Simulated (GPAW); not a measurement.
The system is MnAu.

```
CELL_PARAMETERS angstrom
3.20776 0.00000 0.00000
0.00000 3.20776 0.00000
0.00000 0.00000 3.20776
ATOMIC_POSITIONS crystal
Au 0.00000 0.00000 0.00000
Mn 0.50000 0.50000 0.50000
```

The cell comes from a database or a generator and needn't be the stable form of this composition.

Base run:

- Program: GPAW 26.7.0
- Functional: PBEsol
- Potentials or basis: PAW data sets generated in the run's folder for this functional
- Cutoff: 600 eV
- Basis: pw
- k mesh: 8 × 8 × 8
- Occupations: fermi-dirac, width 0.05 eV
- Spin: collinear spin, ferromagnetic start
- Starting moments: [0.0, 4.0] μB

Its results: pressure -5.2 GPa; net moment 4.03 μB per cell; site moments Au +0.06; Mn +3.75 μB.

Problem. The run is repeated on the same cell with these changes: functional from PBEsol to LDA; potentials or basis from PAW data sets generated in the run's folder for this functional to the program's PAW data sets (release 1.2.1) made for this functional. What comes out?

Solution. Pressure -10.7 GPa; net moment 3.94 μB per cell; site moments Au +0.06; Mn +3.65 μB.

Caveats: with these Cu and Au data sets, volumes or pressures lay over 1.5 % or 2 GPa off other programs in two to four cells of ten.

Wall times with 2 atoms in the input: PBEsol single point, 51 s; LDA band structure, 87 s. They ran on one thread of Arm Neoverse V1. Each time covers all that its run computed. The hosts were shared with other jobs, which can slow a run.
